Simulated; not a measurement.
**Al2Pt under changes of volume**

One of the cells (17.202 Å³/atom); the others are scaled copies at fixed shape and fractional positions:

```
CELL_PARAMETERS angstrom
0.00000 2.95500 2.95500
2.95500 0.00000 2.95500
2.95500 2.95500 0.00000
ATOMIC_POSITIONS crystal
Pt 0.00000 0.00000 0.00000
Al 0.75000 0.75000 0.75000
Al 0.25000 0.25000 0.25000
```

| Quantity | Value |
| --- | --- |
| Program | unnamed code |
| Functional | r2SCAN |
| Potentials or basis | all-electron LAPW, scalar-relativistic |
| Cutoff | 236 eV (chosen from the basis error) |
| Basis error allowed | 0.002 eV/atom |
| k mesh | 8 × 8 × 8 |
| Occupations | fermi-dirac, width 0.05 eV |
| Spin | no spin polarisation |

```tsv
volume (Å³/atom)	energy over the lowest point (meV/atom)	pressure (GPa)
16.170	28.16	9.6
16.514	11.53	5.9
16.858	?	?
17.202	0.00	-0.3
17.546	3.58	-2.9
17.890	12.56	-5.3
18.234	26.39	-7.5
```

Task: What does the run at 16.858 Å³/atom give?

Result: Energy over the lowest point 2.42 meV/atom; pressure 2.7 GPa.

Worked out: A Birch-Murnaghan fit of order 3 (a polynomial in V^(-2/3)) to the other rows has its minimum at 17.16 Å³/atom with B0 = V·E''(V) = 141 GPa and B' = 4.5. It gives 2.41 meV/atom at 16.858 Å³/atom, against the run's 2.42, and -dE/dV = 2.6 GPa, against 2.7.

Energies are extrapolated to zero smearing.

Time and hardware: 7 timed runs behind this (r2SCAN single point; inputs of 3 atoms) took 8.9 to 10 s of wall time each (median 9.1 s), on 2 threads of Arm Neoverse V1. Launch command: `dft run input.yaml --threads 2 --pin off --max-ram 6144MiB --backend cpu --events-out ev --progress --plain --runs-dir out`. The hosts were shared, and the program was a development build.
